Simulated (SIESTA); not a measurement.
Runs of SIESTA 5.4.2 on InHg. The cell holds a slab with vacuum, 6 atoms: a = 3.572 Å, b = 3.572 Å, c = 25.973 Å, α = 90.00°, β = 90.00°, γ = 120.00°. 

```tsv
potentials or basis	gap on the mesh (eV)	largest force (eV/Å)
PseudoDojo 0.5 standard (PBE files), DZP (energy shift 0.003 Ry; two zetas on semicore shells)	none	0.44
SG15 1.2 (PBE files) or PseudoDojo by element, DZP (energy shift 0.003 Ry; two zetas on semicore shells)	none	0.49
unnamed-code NC with PseudoDojo 0.4 standard (PBE files), DZP (energy shift 0.003 Ry; two zetas on semicore shells)	none	0.45
PseudoDojo 0.4 standard (PBE files), DZP (energy shift 0.003 Ry; two zetas on semicore shells)	none	0.44
PseudoDojo 0.4 stringent (PBE files), DZP (energy shift 0.003 Ry; two zetas on semicore shells)	none	(a)
SPMS 1.0 (PBE files) or PseudoDojo by element, DZP (energy shift 0.003 Ry; two zetas on semicore shells)	none	0.44
```

Alike in all rows: task single point; level PBE; no spin polarisation; cell as given; k mesh 9 × 9 × 1; smearing fermi-dirac 0.05 eV; grid cutoff 800 Ry; energy shift 0.003 Ry.

**Question.** Fill in the values left out.

**Answer.** (a) 0.41.

Caveats: the basis of atomic orbitals isn't converged, which shifts pressures, moduli and gaps; the valence orbitals were made in a potential fitted to the semicore shell under them, which widens gaps by tenths of an eV or more (some runs).

A k mesh can miss the band edges, and the runs leave out spin-orbit coupling on Hg, In.

A gap of «none» marks a metal or a gap under the smearing width.

The runs don't all hold the same shells in valence.

Timing: 6 timed runs behind this (PBE single point; inputs of 6 atoms) took 3.1 to 3.6 min of wall time each (median 3.5 min), on one thread of Arm Neoverse V1. Launch command of the longest: `siesta < InHg.fdf > InHg.out 2>&1`. The hosts were shared with other jobs, which can slow a run.
